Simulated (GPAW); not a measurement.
Runs of GPAW 26.7.0 on InRh. The structure is cubic, space group Pm-3m (No. 221). The conventional cell has a = 3.196 Å, b = 3.196 Å, c = 3.196 Å, α = 90.00°, β = 90.00°, γ = 90.00°. In (site symmetry m-3m) is surrounded by 8 Rh at 2.77 Å. Rh (site symmetry m-3m) has 8 In at 2.77 Å as nearest neighbours. 

```csv
task,level,potentials or basis,cell,band path,band points,optimizer,fmax,max steps,gap on the mesh (eV),pressure (GPa),V0 of scaled cells (Å³/atom),relaxed volume (Å³/atom),B0 (GPa)
equation of state,LDA,"the program's PAW data sets (release 1.2.1) made for this functional, pw",as given,-,-,-,-,-,-,-,(b),-,187
band structure,LDA,"the program's PAW data sets (release 1.2.1) made for this functional, pw",as given,"GXMGRX,MR",100,-,-,-,-,-5.2,-,-,-
relaxation of cell and atoms,PBEsol+D3(BJ)+ATM,"PAW data sets generated in the run's folder for this functional, pw",relaxed,-,-,BFGS,0.02 eV/Å,60,none,0.1,-,15.87,-
relaxation of cell and atoms,PBEsol+D4,"PAW data sets generated in the run's folder for this functional, pw",relaxed,-,-,BFGS,0.02 eV/Å,60,none,0.1,-,15.96,-
band structure,PBEsol,"PAW data sets generated in the run's folder for this functional, pw",as given,"GXMGRX,MR",100,-,-,-,-,(c),-,-,-
relaxation of cell and atoms,PBEsol+D3,"PAW data sets generated in the run's folder for this functional, pw",relaxed,-,-,BFGS,0.02 eV/Å,60,none,0.1,-,15.92,-
relaxation of cell and atoms,PBEsol+D3(BJ),"PAW data sets generated in the run's folder for this functional, pw",relaxed,-,-,BFGS,0.02 eV/Å,60,none,0.0,-,15.79,-
equation of state,PBEsol,"PAW data sets generated in the run's folder for this functional, pw",as given,-,-,-,-,-,-,-,(a),-,172
relaxation of cell and atoms,PBEsol,"PAW data sets generated in the run's folder for this functional, pw",relaxed,-,-,BFGS,0.02 eV/Å,60,none,0.0,-,16.28,-
```

Alike in all rows: no spin polarisation; k mesh 8 × 8 × 8; cutoff (eV) 600; smearing fermi-dirac 0.05 eV.

Question: Fill in the values left out.

Answer: (a) 16.28; (b) 15.85; (c) -0.4.

Caveats: the real-space grid changes only in steps as the cell moves (some runs); pairwise dispersion overbinds metals, which lowers pressure and volume (some runs).

A k mesh can miss the band edges, and the runs leave out spin-orbit coupling on In, Rh.

A gap of «none» marks a metal or a gap under the smearing width.

Not every run made on this cell is shown here.

Time and hardware: 9 timed runs behind this (inputs of 2 atoms) took 39 to 98 s of wall time each (median 58 s), on one thread of Arm Neoverse V1 or Arm Neoverse V2. For example: LDA band structure, 39 s; PBEsol band structure, 42 s; PBEsol+D3 cell relaxation, 56 s; PBEsol+D4 cell relaxation, 58 s; LDA equation of state, 92 s; PBEsol equation of state, 98 s. Each time covers all that its run computed. The hosts were shared, so the times are rough.
